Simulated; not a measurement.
Input, command and steps of a relaxation.

```yaml
crystal:
  lattice:
    - [-5.788424353, -5.788424353, 5.788424353]
    - [-5.788424353, 5.788424353, -5.788424353]
    - [5.788424353, -5.788424353, -5.788424353]
  atoms:
    - { symbol: Si, position: [0.5, 0.4938522273, 0.5] }
    - { symbol: Si, position: [0.003480611, 0.5030343073, 0.5] }
    - { symbol: Si, position: [0.5, -0.0056205304, 0.5] }
    - { symbol: Si, position: [0.001953132, 0.0036153257, 0.5] }
    - { symbol: Si, position: [0.5, 0.5030343073, 0.003480611] }
    - { symbol: Si, position: [-0.001953132, 0.5016621937, -0.001953132] }
    - { symbol: Si, position: [0.5, 0.0036153257, 0.001953132] }
    - { symbol: Si, position: [-0.003480611, -0.0004463037, -0.003480611] }
    - { symbol: F, position: [-0.0040097941, 0.1588434487, 0.5] }
    - { symbol: F, position: [0.5, 0.6508067303, 0.5] }
    - { symbol: F, position: [0.0056139397, 0.6610158977, 0.5] }
    - { symbol: F, position: [0.5, 0.1588434487, -0.0040097941] }
    - { symbol: F, position: [-0.0056139397, 0.1554019581, -0.0056139397] }
    - { symbol: F, position: [0.5, 0.6610158977, 0.0056139397] }
    - { symbol: F, position: [0.0040097941, 0.6628532429, 0.0040097941] }
    - { symbol: F, position: [0.3430778964, 0.3355283966, 0.3430778964] }
    - { symbol: F, position: [0.8453092061, 0.3465185222, 0.3427650235] }
    - { symbol: F, position: [0.3420812789, 0.8316798523, 0.3420812789] }
    - { symbol: F, position: [0.8470318001, 0.8442040636, 0.3426346363] }
    - { symbol: F, position: [0.3427650235, 0.3465185222, 0.8453092061] }
    - { symbol: F, position: [0.8385657435, 0.3488016092, 0.8385657435] }
    - { symbol: F, position: [0.3426346363, 0.8442040636, 0.8470318001] }
    - { symbol: F, position: [0.8400512515, 0.8406132019, 0.8400512515] }
    - { symbol: F, position: [0.1599487485, 0.5005619503, 0.5] }
    - { symbol: F, position: [0.6569221036, 0.4924505002, 0.5] }
    - { symbol: F, position: [0.1614342565, 0.0102358657, 0.5] }
    - { symbol: F, position: [0.6579187211, -0.0104014266, 0.5] }
    - { symbol: F, position: [0.1529681999, 0.4971722635, -0.0043971638] }
    - { symbol: F, position: [0.6572349765, 0.5037534986, 0.0025441826] }
    - { symbol: F, position: [0.1546907939, 0.001209316, -0.0025441826] }
    - { symbol: F, position: [0.6573653637, 0.0015694273, 0.0043971638] }
    - { symbol: F, position: [0.5, 0.5005619503, 0.1599487485] }
    - { symbol: F, position: [-0.0043971638, 0.4971722635, 0.1529681999] }
    - { symbol: F, position: [0.5, 0.0102358657, 0.1614342565] }
    - { symbol: F, position: [-0.0025441826, 0.001209316, 0.1546907939] }
    - { symbol: F, position: [0.5, 0.4924505002, 0.6569221036] }
    - { symbol: F, position: [0.0025441826, 0.5037534986, 0.6572349765] }
    - { symbol: F, position: [0.5, -0.0104014266, 0.6579187211] }
    - { symbol: F, position: [0.0043971638, 0.0015694273, 0.6573653637] }
  host:
    lattice:
      - [-2.8942121765, 2.8942121765, 2.8942121765]
      - [2.8942121765, -2.8942121765, 2.8942121765]
      - [2.8942121765, 2.8942121765, -2.8942121765]
    atoms:
      - { symbol: Si, position: [0.0, 0.0, 0.0] }
      - { symbol: F, position: [0.0, 0.6853969975, 0.0] }
      - { symbol: F, position: [0.3146030025, 0.3146030025, 0.3146030025] }
      - { symbol: F, position: [0.0, 0.0, 0.6853969975] }
      - { symbol: F, position: [0.6853969975, 0.0, 0.0] }
total_charge: 1
basis:
  ecutwfc: 420
  xc_grid: 2
kpoints:
  mp_grid: { grid: [2, 2, 2], shift: [0.5, 0.5, 0.5] }
hamiltonian:
  xc: pbe
scf:
  occupations: { method: gaussian, width: 0.01 }
output:
  forces: true
  stress: false
  eigenvalues: true
  charged_corrections:
    defect_position: [0.5, 0.1573015, 0.5]
    epsilon: [[2.0026, 0.0, 0.0], [0.0, 2.0026, 0.0], [0.0, 0.0, 2.0026]]
relax:
  adjacent_minimum: "off"
  f_tol: 0.025
  max_steps: 45
```

```bash
dft run input.yaml --threads 4 --pin off --max-ram 6144MiB --backend cpu --events-out ev --progress --plain --runs-dir out
```

Theory: DFT PBE, scalar-relativistic, plane waves, PAW.

The cell holds a point defect: F vacancy (site c), charge +1.

Of 13 frames 5 are shown, positions in Å and forces in eV/Å; the SCF threshold varies from step to step.

```xyz
39
Lattice="-5.7884 -5.7884 5.7884 -5.7884 5.7884 -5.7884 5.7884 -5.7884 -5.7884" Properties=species:S:1:pos:R:3:forces:R:3 pbc="T T T" step=1 free_energy_over_end_meV_per_atom=70.09
Si   -2.8586   -2.9298   -2.8586   -0.0369    0.0369   -0.0369
Si   -0.0377   -0.0026   -5.7858   -0.0154   -0.0038    0.0038
Si    0.0325   -5.8210    0.0325    3.2232   -3.2232    3.2232
Si    2.8620   -2.8846   -2.9038    0.1294    0.1218   -0.1218
Si   -5.7858   -0.0026   -0.0377    0.0038   -0.0038   -0.0154
Si   -2.9038    2.9264   -2.9038   -0.1218   -0.1294   -0.1218
Si   -2.9038   -2.8846    2.8620   -0.1218    0.1218    0.1294
Si    0.0026    0.0377    0.0026    0.0038    0.0154    0.0038
F     1.9980   -1.9515   -3.8369    0.0584   -0.0139    0.0139
F    -3.7671   -2.0213   -3.7671   -0.1589    0.1589   -0.1589
F    -0.9645    0.8995   -6.6880   -0.0661    0.0140   -0.0140
F    -3.8369   -1.9515    1.9980    0.0139   -0.0139    0.0584
F    -0.8995    0.9645   -0.8995   -0.0140    0.0661   -0.0140
F    -6.6880    0.8995   -0.9645   -0.0140    0.0140   -0.0661
F    -3.8369    3.7905   -3.8369    0.0139   -0.0584    0.0139
F    -1.9422   -2.0296   -1.9422    0.0314   -0.0822    0.0314
F    -4.9147   -4.8713    0.9031    0.0721    0.0171    0.0134
F    -4.8141    0.8539   -4.8141   -1.5915    0.0706   -1.5915
F    -7.8063   -1.9997   -1.9669   -0.0147   -0.0159   -0.0617
F     0.9031   -4.8713   -4.9147    0.0134    0.0171    0.0721
F    -2.0190   -7.6889   -2.0190    0.2581    0.2884    0.2581
F    -1.9669   -1.9997   -7.8063   -0.0617   -0.0159   -0.0147
F    -4.8658   -4.8593   -4.8658    0.0136    0.0605    0.0136
F    -0.9291   -0.9226   -4.8658   -0.0605   -0.0136    0.0136
F    -3.7588   -3.8462   -1.9422    0.0822   -0.0314    0.0314
F     1.9005   -3.7694   -2.0190   -0.2884   -0.2581    0.2581
F    -0.8539   -6.7627    0.9743   -0.0706    1.5915   -1.5915
F    -3.7887    2.0179   -1.9669    0.0159    0.0147   -0.0617
F    -6.7056   -0.9031    0.8737   -0.0171   -0.0134    0.0721
F    -0.9171   -0.8737    0.9031   -0.0171   -0.0721    0.0134
F    -3.7887   -3.8215    3.7706    0.0159    0.0617   -0.0147
F    -4.8658   -0.9226   -0.9291    0.0136   -0.0136   -0.0605
F    -1.9669    2.0179   -3.7887   -0.0617    0.0147    0.0159
F    -2.0190   -3.7694    1.9005    0.2581   -0.2581   -0.2884
F     0.9031   -0.8737   -0.9171    0.0134   -0.0721   -0.0171
F    -1.9422   -3.8462   -3.7588    0.0314   -0.0314    0.0822
F     0.8737   -0.9031   -6.7056    0.0721   -0.0134   -0.0171
F     0.9743   -6.7627   -0.8539   -1.5915    1.5915   -0.0706
F     3.7706   -3.8215   -3.7887   -0.0147    0.0617    0.0159
39
Lattice="-5.7884 -5.7884 5.7884 -5.7884 5.7884 -5.7884 5.7884 -5.7884 -5.7884" Properties=species:S:1:pos:R:3:forces:R:3 pbc="T T T" step=4 free_energy_over_end_meV_per_atom=30.76
Si   -2.9247   -2.8637   -2.9247    0.4132   -0.4132    0.4132
Si   -0.0343   -0.0029   -5.7855    0.1216    0.0258   -0.0258
Si    0.2986   -6.0871    0.2986   -0.0621    0.0621   -0.0621
Si    2.7183   -2.9983   -2.7901   -0.1926   -0.1123    0.1123
Si   -5.7855   -0.0029   -0.0343   -0.0258    0.0258    0.1216
Si   -2.7901    3.0701   -2.7901    0.1123    0.1926    0.1123
Si   -2.7901   -2.9983    2.7183    0.1123   -0.1123   -0.1926
Si    0.0029    0.0343    0.0029   -0.0258   -0.1216   -0.0258
F     1.8669   -2.0611   -3.7273    0.0006    0.0151   -0.0151
F    -3.8474   -1.9411   -3.8474   -0.3649    0.3649   -0.3649
F    -0.9722    0.8949   -6.6833   -0.0390   -0.0208    0.0208
F    -3.7273   -2.0611    1.8669   -0.0151    0.0151    0.0006
F    -0.8949    0.9722   -0.8949    0.0208    0.0390    0.0208
F    -6.6833    0.8949   -0.9722    0.0208   -0.0208   -0.0390
F    -3.7273    3.9215   -3.7273   -0.0151   -0.0006   -0.0151
F    -2.0093   -1.9675   -2.0093   -0.1339    0.0924   -0.1339
F    -4.9076   -4.8726    0.9008   -0.0121   -0.0172   -0.0064
F    -4.9100    1.0209   -4.9100   -0.2050   -0.7798   -0.2050
F    -7.9462   -2.1145   -1.8578    0.0398    0.0188   -0.0009
F     0.9008   -4.8726   -4.9076   -0.0064   -0.0172   -0.0121
F    -1.9004   -7.5344   -1.9004   -0.0657   -0.1024   -0.0657
F    -1.8578   -2.1145   -7.9462   -0.0009    0.0188    0.0398
F    -4.8668   -4.8553   -4.8668    0.0001    0.0786    0.0001
F    -0.9331   -0.9217   -4.8668   -0.0786   -0.0001    0.0001
F    -3.8209   -3.7791   -2.0093   -0.0924    0.1339   -0.1339
F     1.7460   -3.8880   -1.9004    0.1024    0.0657   -0.0657
F    -1.0209   -6.6668    0.8784    0.7798    0.2050   -0.2050
F    -3.6739    2.1577   -1.8578   -0.0188   -0.0398   -0.0009
F    -6.7043   -0.9008    0.8809    0.0172    0.0064   -0.0121
F    -0.9158   -0.8809    0.9008    0.0172    0.0121   -0.0064
F    -3.6739   -3.9306    3.6307   -0.0188    0.0009    0.0398
F    -4.8668   -0.9217   -0.9331    0.0001   -0.0001   -0.0786
F    -1.8578    2.1577   -3.6739   -0.0009   -0.0398   -0.0188
F    -1.9004   -3.8880    1.7460   -0.0657    0.0657    0.1024
F     0.9008   -0.8809   -0.9158   -0.0064    0.0121    0.0172
F    -2.0093   -3.7791   -3.8209   -0.1339    0.1339   -0.0924
F     0.8809   -0.9008   -6.7043   -0.0121    0.0064    0.0172
F     0.8784   -6.6668   -1.0209   -0.2050    0.2050    0.7798
F     3.6307   -3.9306   -3.6739    0.0398    0.0009   -0.0188
39
Lattice="-5.7884 -5.7884 5.7884 -5.7884 5.7884 -5.7884 5.7884 -5.7884 -5.7884" Properties=species:S:1:pos:R:3:forces:R:3 pbc="T T T" step=7 free_energy_over_end_meV_per_atom=6.12
Si   -3.1135   -2.6749   -3.1135    1.1324   -1.1324    1.1324
Si   -0.0550   -0.0027   -5.7857    0.0461    0.0254   -0.0254
Si    0.6355   -6.4239    0.6355    0.4878   -0.4878    0.4878
Si    2.7150   -3.0081   -2.7803   -0.0808   -0.0687    0.0687
Si   -5.7857   -0.0027   -0.0550   -0.0254    0.0254    0.0461
Si   -2.7803    3.0734   -2.7803    0.0687    0.0808    0.0687
Si   -2.7803   -3.0081    2.7150    0.0687   -0.0687   -0.0808
Si    0.0027    0.0550    0.0027   -0.0254   -0.0461   -0.0254
F     1.8269   -2.0871   -3.7013   -0.0214    0.0012   -0.0012
F    -4.0717   -1.7168   -4.0717   -0.6330    0.6330   -0.6330
F    -0.9682    0.9074   -6.6959    0.0147   -0.0132    0.0132
F    -3.7013   -2.0871    1.8269   -0.0012    0.0012   -0.0214
F    -0.9074    0.9682   -0.9074    0.0132   -0.0147    0.0132
F    -6.6959    0.9074   -0.9682    0.0132   -0.0132    0.0147
F    -3.7013    3.9615   -3.7013   -0.0012    0.0214   -0.0012
F    -2.2244   -1.7481   -2.2244   -0.2668    0.2376   -0.2668
F    -4.9297   -4.8905    0.9169   -0.0220   -0.0112   -0.0012
F    -4.6648    0.7474   -4.6648   -0.0775    0.0245   -0.0775
F    -7.9423   -2.1035   -1.8711    0.0261    0.0097   -0.0114
F     0.9169   -4.8905   -4.9297   -0.0012   -0.0112   -0.0220
F    -1.8723   -7.5772   -1.8723   -0.0453   -0.0496   -0.0453
F    -1.8711   -2.1035   -7.9423   -0.0114    0.0097    0.0261
F    -4.8861   -4.7882   -4.8861    0.0025    0.0567    0.0025
F    -1.0003   -0.9023   -4.8861   -0.0567   -0.0025    0.0025
F    -4.0403   -3.5640   -2.2244   -0.2376    0.2668   -0.2668
F     1.7888   -3.9161   -1.8723    0.0496    0.0453   -0.0453
F    -0.7474   -6.9121    1.1237   -0.0245    0.0775   -0.0775
F    -3.6849    2.1538   -1.8711   -0.0097   -0.0261   -0.0114
F    -6.6863   -0.9169    0.8587    0.0112    0.0012   -0.0220
F    -0.8979   -0.8587    0.9169    0.0112    0.0220   -0.0012
F    -3.6849   -3.9173    3.6346   -0.0097    0.0114    0.0261
F    -4.8861   -0.9023   -1.0003    0.0025   -0.0025   -0.0567
F    -1.8711    2.1538   -3.6849   -0.0114   -0.0261   -0.0097
F    -1.8723   -3.9161    1.7888   -0.0453    0.0453    0.0496
F     0.9169   -0.8587   -0.8979   -0.0012    0.0220    0.0112
F    -2.2244   -3.5640   -4.0403   -0.2668    0.2668   -0.2376
F     0.8587   -0.9169   -6.6863   -0.0220    0.0012    0.0112
F     1.1237   -6.9121   -0.7474   -0.0775    0.0775   -0.0245
F     3.6346   -3.9173   -3.6849    0.0261    0.0114   -0.0097
39
Lattice="-5.7884 -5.7884 5.7884 -5.7884 5.7884 -5.7884 5.7884 -5.7884 -5.7884" Properties=species:S:1:pos:R:3:forces:R:3 pbc="T T T" step=10 free_energy_over_end_meV_per_atom=0.26
Si   -2.9402   -2.8483   -2.9402   -0.0763    0.0763   -0.0763
Si   -0.2539   -0.0306   -5.7578   -0.0602    0.0321   -0.0321
Si    0.8402   -6.6287    0.8402   -0.0031    0.0031   -0.0031
Si    2.6201   -3.0082   -2.7802    0.0257    0.0216   -0.0216
Si   -5.7578   -0.0306   -0.2539   -0.0321    0.0321   -0.0602
Si   -2.7802    3.1684   -2.7802   -0.0216   -0.0257   -0.0216
Si   -2.7802   -3.0082    2.6201   -0.0216    0.0216    0.0257
Si    0.0306    0.2539    0.0306   -0.0321    0.0602   -0.0321
F     1.5845   -2.1638   -3.6246    0.0129   -0.0647    0.0647
F    -3.9430   -1.8454   -3.9430    0.0141   -0.0141    0.0141
F    -0.9523    0.9711   -6.7595    0.0664   -0.0710    0.0710
F    -3.6246   -2.1638    1.5845    0.0647   -0.0647    0.0129
F    -0.9711    0.9523   -0.9711    0.0710   -0.0664    0.0710
F    -6.7595    0.9711   -0.9523    0.0710   -0.0710    0.0664
F    -3.6246    4.2039   -3.6246    0.0647   -0.0129    0.0647
F    -2.1204   -1.8163   -2.1204    0.0080   -0.0388    0.0080
F    -5.1422   -5.0235    1.0490   -0.0523   -0.0242   -0.0179
F    -4.5270    0.5913   -4.5270    0.0019   -0.0107    0.0019
F    -8.0387   -2.0316   -1.9464   -0.0280   -0.0162   -0.0057
F     1.0490   -5.0235   -5.1422   -0.0179   -0.0242   -0.0523
F    -1.8087   -7.6254   -1.8087   -0.0511   -0.0052   -0.0511
F    -1.9464   -2.0316   -8.0387   -0.0057   -0.0162   -0.0280
F    -4.9724   -4.3914   -4.9724   -0.0438   -0.0988   -0.0438
F    -1.3971   -0.8160   -4.9724    0.0988    0.0438   -0.0438
F    -3.9721   -3.6680   -2.1204    0.0388   -0.0080    0.0080
F     1.8370   -3.9798   -1.8087    0.0052    0.0511   -0.0511
F    -0.5913   -7.0499    1.2615    0.0107   -0.0019    0.0019
F    -3.7569    2.2503   -1.9464    0.0162    0.0280   -0.0057
F    -6.5533   -1.0490    0.6462    0.0242    0.0179   -0.0523
F    -0.7649   -0.6462    1.0490    0.0242    0.0523   -0.0179
F    -3.7569   -3.8420    3.5381    0.0162    0.0057   -0.0280
F    -4.9724   -0.8160   -1.3971   -0.0438    0.0438    0.0988
F    -1.9464    2.2503   -3.7569   -0.0057    0.0280    0.0162
F    -1.8087   -3.9798    1.8370   -0.0511    0.0511    0.0052
F     1.0490   -0.6462   -0.7649   -0.0179    0.0523    0.0242
F    -2.1204   -3.6680   -3.9721    0.0080   -0.0080    0.0388
F     0.6462   -1.0490   -6.5533   -0.0523    0.0179    0.0242
F     1.2615   -7.0499   -0.5913    0.0019   -0.0019    0.0107
F     3.5381   -3.8420   -3.7569   -0.0280    0.0057    0.0162
39
Lattice="-5.7884 -5.7884 5.7884 -5.7884 5.7884 -5.7884 5.7884 -5.7884 -5.7884" Properties=species:S:1:pos:R:3:forces:R:3 pbc="T T T" step=13 free_energy_over_end_meV_per_atom=0.00
Si   -2.9323   -2.8562   -2.9323    0.0016   -0.0016    0.0016
Si   -0.2914   -0.0391   -5.7494   -0.0116    0.0073   -0.0073
Si    0.8524   -6.6408    0.8524   -0.0006    0.0006   -0.0006
Si    2.5541   -3.0381   -2.7504   -0.0061    0.0023   -0.0023
Si   -5.7494   -0.0391   -0.2914   -0.0073    0.0073   -0.0116
Si   -2.7504    3.2344   -2.7504   -0.0023    0.0061   -0.0023
Si   -2.7504   -3.0381    2.5541   -0.0023    0.0023   -0.0061
Si    0.0391    0.2914    0.0391   -0.0073    0.0116   -0.0073
F     1.4185   -2.2619   -3.5266    0.0039   -0.0008    0.0008
F    -3.9297   -1.8587   -3.9297    0.0053   -0.0053    0.0053
F    -0.9038    0.9882   -6.7766    0.0083   -0.0178    0.0178
F    -3.5266   -2.2619    1.4185    0.0008   -0.0008    0.0039
F    -0.9882    0.9038   -0.9882    0.0178   -0.0083    0.0178
F    -6.7766    0.9882   -0.9038    0.0178   -0.0178    0.0083
F    -3.5266    4.3700   -3.5266    0.0008   -0.0039    0.0008
F    -2.1060   -1.8344   -2.1060   -0.0008    0.0014   -0.0008
F    -5.1956   -5.0698    1.0972   -0.0090   -0.0010   -0.0020
F    -4.5122    0.5771   -4.5122   -0.0001    0.0055   -0.0001
F    -8.1177   -2.0130   -1.9647    0.0007   -0.0010   -0.0005
F     1.0972   -5.0698   -5.1956   -0.0020   -0.0010   -0.0090
F    -1.7424   -7.6598   -1.7424    0.0014   -0.0034    0.0014
F    -1.9647   -2.0130   -8.1177   -0.0005   -0.0010    0.0007
F    -5.0065   -4.3008   -5.0065   -0.0092   -0.0198   -0.0092
F    -1.4876   -0.7819   -5.0065    0.0198    0.0092   -0.0092
F    -3.9540   -3.6824   -2.1060   -0.0014    0.0008   -0.0008
F     1.8714   -4.0461   -1.7424    0.0034   -0.0014    0.0014
F    -0.5771   -7.0646    1.2762   -0.0055    0.0001   -0.0001
F    -3.7754    2.3293   -1.9647    0.0010   -0.0007   -0.0005
F    -6.5071   -1.0972    0.5929    0.0010    0.0020   -0.0090
F    -0.7187   -0.5929    1.0972    0.0010    0.0090   -0.0020
F    -3.7754   -3.8237    3.4591    0.0010    0.0005    0.0007
F    -5.0065   -0.7819   -1.4876   -0.0092    0.0092    0.0198
F    -1.9647    2.3293   -3.7754   -0.0005   -0.0007    0.0010
F    -1.7424   -4.0461    1.8714    0.0014   -0.0014    0.0034
F     1.0972   -0.5929   -0.7187   -0.0020    0.0090    0.0010
F    -2.1060   -3.6824   -3.9540   -0.0008    0.0008   -0.0014
F     0.5929   -1.0972   -6.5071   -0.0090    0.0020    0.0010
F     1.2762   -7.0646   -0.5771   -0.0001    0.0001   -0.0055
F     3.4591   -3.8237   -3.7754    0.0007    0.0005    0.0010
```

Wall time of the runs: PBE single point (40 atoms), 7.3 s on 4 threads of Intel Xeon Platinum 8488C (Sapphire Rapids); PBE relaxation (39 atoms), 1.7 min on 4 threads (processor not recorded). Each time covers all that its run computed. Some machines were shared with other jobs. The program was a development build.
